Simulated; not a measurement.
LaAs:

```
CELL_PARAMETERS angstrom
3.90118 0.00000 0.00000
0.00000 3.90118 0.00000
0.00000 0.00000 3.38872
ATOMIC_POSITIONS crystal
La 0.00000 0.00000 0.00000
As 0.50000 0.50000 0.50000
```

The cell comes from a database or a generator and needn't be the stable form of this composition.

Program: an electronic-structure code. Alike in all runs: cell as given; basis error allowed 0.001 eV/atom.

Task: Order these runs on this cell by their pressure, lowest first.
A. level PBEsol+U; potentials or basis all-electron LAPW, relativistic spinors; spin SOC, no magnetisation; U La f U = 6 eV; k mesh 5 × 5 × 6; cutoff (eV) 153; smearing fermi-dirac 0.05 eV
B. level LDA; potentials or basis all-electron LAPW, scalar-relativistic; spin off; k mesh 7 × 7 × 8; cutoff (eV) 151; smearing gaussian 0.02 eV
C. level RPBE; potentials or basis all-electron LAPW, scalar-relativistic; spin off; k mesh 7 × 7 × 8; cutoff (eV) 153; smearing gaussian 0.02 eV

Result: B (-5.0 GPa), A (-1.1 GPa), C (1.8 GPa).

Caveats: the k mesh is thin for a metal, which can move the energy by tens of meV per atom (some runs); U is the effective U less J, on atomic orbitals that reach past the spheres (some runs); U without spin polarisation on a metal has little footing (some runs); the U is typed as a test and isn't derived for this compound (some runs).

Runs at the PBE level aren't shown here.

Wall times with 2 atoms in the input: LDA single point, 3.3 s; RPBE single point, 3.4 s; PBEsol+U band structure with spin-orbit coupling, 22 s. They ran on 2 threads of Intel Xeon 6975P-C (Granite Rapids). Launch command: `dft run input.yaml --threads 2 --pin off --max-ram 6144MiB --backend cpu --events-out ev --progress --plain --runs-dir out`. This isn't a like-for-like benchmark. The hosts were shared, and the program was a development build.
